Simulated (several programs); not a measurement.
Many methods on one cell: RbBH4 (F-43m)

A 6-atom cell of RbBH4 (F-43m) from a materials database, relaxed with r2SCAN in the unnamed code, was computed with several methods. Space group F-43m (No. 216), cubic; a = 6.933 Å in the conventional setting, 13.88 Å³ an atom. Rb has 12 H at 2.93 Å and 6 B at 3.47 Å; B has 4 H at 1.22 Å and 6 Rb at 3.47 Å; H has 1 B at 1.22 Å and 3 Rb at 2.93 Å. The values are computed, spin-unpolarised, and not measurements.

```
CELL_PARAMETERS angstrom
0.00000 3.46637 3.46637
3.46637 0.00000 3.46637
3.46637 3.46637 0.00000
ATOMIC_POSITIONS crystal
Rb 0.00000 0.00000 0.00000
B 0.50000 0.50000 0.50000
H 0.60197 0.60197 0.60197
H 0.19408 0.60197 0.60197
H 0.60197 0.60197 0.19408
H 0.60197 0.19408 0.60197
```

Gaps and times are for a single point on this cell; volume and bulk modulus come from each method's own relaxation or energy curve at fixed shape, which is too stiff where a cell has free coordinates or axes. Times are rough, from shared hosts (Arm Neoverse N1; Arm Neoverse V2). A double dagger marks a value from a curve with shape and coordinates held. Gaps from k meshes are read at a limited set of points (mesh, symmetry points, PBE's band edges), so each method's own least gap may be somewhat smaller. Minimal bases can be far off for gaps. Times of the plane-wave rungs are withheld (a dash), since they come from other jobs, hosts and meshes; the meshes of hybrids and Hartree-Fock don't converge their gaps to the digits shown. GLLB-SC's gap includes the derivative discontinuity. d marks a direct gap, i an indirect one (no mark: not told apart), a dash a value that wasn't computed or didn't pass its checks.

```tsv
method	kind	gap (eV)	own volume (Å³/atom)	bulk modulus (GPa)	atoms computed	processor time
PBEsol	semilocal	–	13.41	–	6	–
light PBE (260 eV, its own mesh)	light plane-wave	6.06 i	14.52‡	32‡	6	1.3 s
LDA	semilocal	5.64 i	12.36	–	6	–
PBE	semilocal	6.09 i	14.50	32‡	6	–
PBE+SOC	semilocal	6.09 i	–	–	6	–
r2SCAN	semilocal	6.49 i	13.88	36‡	6	–
PBE/SZV (CP2K)	small basis	5.83 d	13.48‡	46‡	6	–
GLLB-SC (GPAW)	model potential	11.16	–	–	6	–
PBE0	hybrid	8.10 i	–	–	6	–
HSE06	hybrid	7.34 i	–	–	6	–
r2SCANh	hybrid	7.21 i	–	–	6	–
DDH-PBE0	hybrid	9.61 i	–	–	6	–
PBE/DZVP (CP2K)	small basis	6.05 i	14.13‡	35‡	6	–
```

Against HSE06 (7.34 eV) the nearest gap at the points sampled is that of r2SCANh (-0.13 eV) and the farthest that of GLLB-SC (GPAW) (+3.81 eV). HSE06 is only a yardstick of convenience: for gaps this wide it usually falls short of measured ones, so a larger value can be the better one.

Volumes against r2SCAN's: PBEsol -3.4 %, LDA -11.0 %, PBE +4.5 %.

Only the rows marked +SOC include spin-orbit coupling.
